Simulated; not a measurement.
# Relaxation of MnB23N24

Computed with DFT PBE+D3(BJ), scalar-relativistic, plane waves, PAW. (420 eV cutoff, 2×2×2 k-mesh, shifted by half a step, Gaussian smearing of 0.01 eV, collinear spin)

What was changed: Mn on a B site (Wyckoff letter a), charge -1, atoms relaxed at the host's cell.

In a supercell of 48 atoms the defect feels its periodic images.

Command:

```bash
dft run input.yaml --threads 4 --pin off --max-ram 10240MiB --backend cpu --events-out ev --progress --plain --runs-dir out
```

Input:

```yaml
crystal:
  lattice:
    - [6.2652845352, -3.617263713, 3.29488376]
    - [2.5061138141, -7.2345274259, -3.2948837601]
    - [7.5183414423, 1.4469054852, -3.29488376]
  atoms:
    - { symbol: Mn, position: [0.3436140104, 0.2246993004, 0.4746993004], spin: 4.0 }
    - { symbol: B, position: [0.3296540954, 0.9169286291, 0.419526671] }
    - { symbol: B, position: [0.3296540954, 0.169526671, 0.1669286291] }
    - { symbol: B, position: [0.6676399045, 0.0839995613, 0.5849474185] }
    - { symbol: B, position: [0.1707282847, 0.9562779514, 0.2062779514] }
    - { symbol: B, position: [0.4967889789, 0.8740924159, 0.6282747507] }
    - { symbol: B, position: [0.9992347864, 0.7514776279, 0.249722217] }
    - { symbol: B, position: [0.3458864327, 0.6583601849, 0.6588804541] }
    - { symbol: B, position: [0.8382053081, 0.5399048587, 0.2880335222] }
    - { symbol: B, position: [0.6676399045, 0.3349474185, 0.3339995613] }
    - { symbol: B, position: [0.8382053081, 0.0380335222, 0.7899048587] }
    - { symbol: B, position: [0.672382579, 0.8296723105, 0.829683926] }
    - { symbol: B, position: [0.175734945, 0.7035754402, 0.4514160904] }
    - { symbol: B, position: [0.5158339127, 0.6149773722, 0.8649773722] }
    - { symbol: B, position: [0.9967915459, 0.5031291181, 0.4987320721] }
    - { symbol: B, position: [0.3458864327, 0.4088804541, 0.9083601849] }
    - { symbol: B, position: [0.8447920144, 0.2839865536, 0.5339865536] }
    - { symbol: B, position: [0.9992347864, -0.000277783, 0.0014776279] }
    - { symbol: B, position: [0.8352584426, 0.7905262741, 0.0405262741] }
    - { symbol: B, position: [0.672382579, 0.579683926, 0.0796723105] }
    - { symbol: B, position: [0.173213338, 0.4554038181, 0.7054038181] }
    - { symbol: B, position: [0.4967889789, 0.3782747507, 0.1240924159] }
    - { symbol: B, position: [0.9967915459, 0.2487320721, 0.7531291181] }
    - { symbol: B, position: [0.175734945, 0.2014160904, 0.9535754402] }
    - { symbol: "N", position: [0.6216225076, 0.6739698679, 0.9239698679] }
    - { symbol: "N", position: [0.4602530377, 0.46324128, 0.9604386201] }
    - { symbol: "N", position: [0.4602530377, 0.7104386201, 0.71324128] }
    - { symbol: "N", position: [0.7820556491, 0.6365621031, 0.1360300381] }
    - { symbol: "N", position: [0.2858195877, 0.5088520326, 0.7588520326] }
    - { symbol: "N", position: [0.6107839958, 0.4314164727, 0.1803571973] }
    - { symbol: "N", position: [0.1165068753, 0.3013698528, 0.8013046243] }
    - { symbol: "N", position: [0.4106302703, 0.2482180565, 0.229948841] }
    - { symbol: "N", position: [0.940275452, 0.0987433375, 0.8509789952] }
    - { symbol: "N", position: [0.7820556491, 0.8860300381, 0.8865621031] }
    - { symbol: "N", position: [0.940275452, 0.6009789952, 0.3487433375] }
    - { symbol: "N", position: [0.7918487002, 0.3827751891, 0.3811782787] }
    - { symbol: "N", position: [0.28898704, 0.2564804924, 0.0044577919] }
    - { symbol: "N", position: [0.5971397955, 0.1981373623, 0.4481373623] }
    - { symbol: "N", position: [0.114846425, 0.0529115939, 0.0531952051] }
    - { symbol: "N", position: [0.4106302703, 0.979948841, 0.4982180565] }
    - { symbol: "N", position: [0.9446064652, 0.8470949447, 0.0970949447] }
    - { symbol: "N", position: [0.1165068753, 0.5513046243, 0.5513698528] }
    - { symbol: "N", position: [0.9519505194, 0.3430215783, 0.5930215783] }
    - { symbol: "N", position: [0.7918487002, 0.1311782787, 0.6327751891] }
    - { symbol: "N", position: [0.2762650788, 0.0144277061, 0.2644277061] }
    - { symbol: "N", position: [0.6107839958, 0.9303571973, 0.6814164727] }
    - { symbol: "N", position: [0.114846425, 0.8031952051, 0.3029115939] }
    - { symbol: "N", position: [0.28898704, 0.7544577919, 0.5064804924] }
  host:
    lattice:
      - [1.253056907, 0.7234527426, 3.2948837601]
      - [-1.253056907, 0.7234527426, 3.2948837601]
      - [0.0, -1.4469054852, 3.29488376]
    atoms:
      - { symbol: B, position: [0.9996975441, 0.9996975441, 0.9996975441] }
      - { symbol: "N", position: [0.3327354559, 0.3327354559, 0.3327354559] }
total_charge: -1
basis:
  ecutwfc: 420
  xc_grid: 2
kpoints:
  mp_grid: { grid: [2, 2, 2], shift: [0.5, 0.5, 0.5] }
hamiltonian:
  xc: pbe
  dispersion: d3bj
scf:
  occupations: { method: gaussian, width: 0.01 }
output:
  forces: true
  stress: false
  eigenvalues: true
  populations: true
  charged_corrections:
    defect_position: [0.49959673, 0.12525205, 0.37525205]
    epsilon: [[6.5997, 0.0, 0.0], [0.0, 6.5997, 0.0], [0.0, 0.0, 3.0904]]
magnetization:
  spin_polarized: true
relax:
  adjacent_minimum: "off"
  f_tol: 0.025
  max_steps: 45
```

F is the free energy.

Steps:

```csv
step,F − F(1) (eV),largest force component (eV/Å)
1,0.0000,2.538
2,-0.3748,1.368
3,-0.4838,0.629
4,-0.5106,0.163
5,-0.5341,0.330
6,-0.5496,0.262
7,-0.5797,0.202
8,-0.5854,0.044
9,-0.5855,0.041
10,-0.5857,0.005
```

Relaxed structure:

```xyz
48
Lattice="6.2653 -3.6173 3.2949 2.5061 -7.2345 -3.2949 7.5183 1.4469 -3.2949" Properties=species:S:1:pos:R:3 pbc="T T T"
Mn    6.5083   -2.3107   -1.0755
B     7.5270   -7.2063   -3.3960
B     3.7391   -2.1920   -0.1011
B     8.7907   -2.1897    0.1728
B     5.0211   -7.2396   -3.2925
B    10.0077   -7.2000   -3.2909
B    10.0205   -8.6895   -0.0110
B     8.7613   -5.0552   -3.2044
B     8.7728   -6.5247   -0.0088
B     7.5448   -4.3477    0.1728
B    11.2900   -2.1647   -0.0088
B    12.5198   -7.2343   -3.2335
B     6.2513   -5.0584   -3.2583
B    11.2685   -5.0590   -3.1518
B    11.2567   -6.5084   -0.0683
B    10.0117   -2.8896   -3.2044
B    10.0235   -4.3402    0.0028
B     6.2703   -3.6098    3.2838
B     7.5153   -8.6797    0.0103
B     6.2598   -6.5019    0.0614
B     7.5176   -2.8934   -3.3076
B     4.9739   -4.3434    0.0040
B    12.5178   -4.3241   -0.0683
B     8.7594   -0.7143   -3.2583
N    12.5257   -5.7848   -3.2200
N    11.2496   -3.6297   -3.1530
N    10.0212   -5.7572   -3.1530
N     7.5151   -7.2367    0.0222
N     8.7586   -3.6099   -3.2460
N     6.2588   -5.0661    0.0905
N     7.5007   -1.4404   -3.3180
N     4.8824   -2.9764   -0.2802
N    12.5394   -2.8856   -0.0627
N    13.7838   -7.9541   -3.2726
N    10.0217   -7.2463   -0.0627
N     8.7906   -5.0935    0.0449
N     2.4668   -2.8917    0.0640
N     7.6225   -2.9539    0.3551
N     1.2497   -0.7195    0.0329
N     8.7780   -7.8042   -3.5751
N     8.7675   -9.4026    0.0182
N     6.2508   -3.6052   -3.3180
N    11.2717   -5.0608   -0.1028
N    10.0594   -2.8958    0.0449
N     3.7552   -0.7212   -0.0907
N    11.2760   -7.9514   -3.2044
N     5.0072   -5.7867   -3.2619
N     7.4968   -5.7547   -3.2309
```

The run converged. The run took 120 s on 4 threads of Intel(R) Xeon(R) 6975P-C (Granite Rapids), on a shared host, peak memory 1.7 GiB.